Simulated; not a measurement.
This input for SiS₂ was spoiled on purpose:

```yaml
crystal:
  lattice:
    - [-2.8230649532, 2.8230649532, 4.3631741239]
    - [2.8230649532, -2.8230649532, 4.3631741239]
    - [2.8230649532, 2.8230649532, -4.3631741239]
  atoms:
    - { symbol: Si, position: [0.0, 0.0, 0.0] }
    - { symbol: Si, position: [0.75, 0.25, 0.5] }
    - { symbol: S, position: [0.375, 0.3389299654, 0.4639299654] }
    - { symbol: S, position: [0.6610700346, 0.125, 0.0360700346] }
    - { symbol: S, position: [0.875, 0.9110700346, 0.5360700346] }
    - { symbol: S, position: [0.0889299654, 0.625, 0.9639299654] }
basis:
  ecutwfc: 420
  ecutrho_ratio: 4
kpoints:
  mp_grid: { grid: [8, 8, 8] }
hamiltonian:
  xc: pbe
scf:
  occupation: { method: gaussian, width: 0.05 }
  max_iter: 80
output:
  forces: true
  stress: true
```

Launched as:
```sh
dft run input.yaml --threads 4 --pin off --max-ram 7168MiB --backend cpu --events-out ev --progress --plain --runs-dir out
```

**Question.** What is wrong with it?

**Answer.** A misspelt key. Against the sound input: scf.occupations: "occupations" → "occupation" (the cap on iterations is only a precaution).

What the program printed:

```
Error: YAML parse error: error: line 21 column 3: unknown field `occupation`, expected one of max_iter, algorithm, n_extra_bands, self_checks, convergence, lower_state_search, omitted_lower_state_checks, lower_solution_reach, mixing, occupations, eigensolver, initial_density, exx
  --> <input>:21:3
   |
```

The input was refused before any iteration. Run time: 0.02 s on 4 threads of Arm Neoverse V1, with other jobs on the host, peak memory 0.021 GiB. The run before the change (PBE, 420 eV, 8×8×8 mesh) gave:

```tsv
run	P (GPa)	gap on the mesh (eV)	cell moment (μB)	largest force component (eV/Å)
sound	0.0	3.28	–	0.002
```

The chain of runs began from a cell as deposited in COD, expanded in volume.

Of that run: Kohn–Sham gaps of semilocal functionals lie under measured ones, often by a third or more.
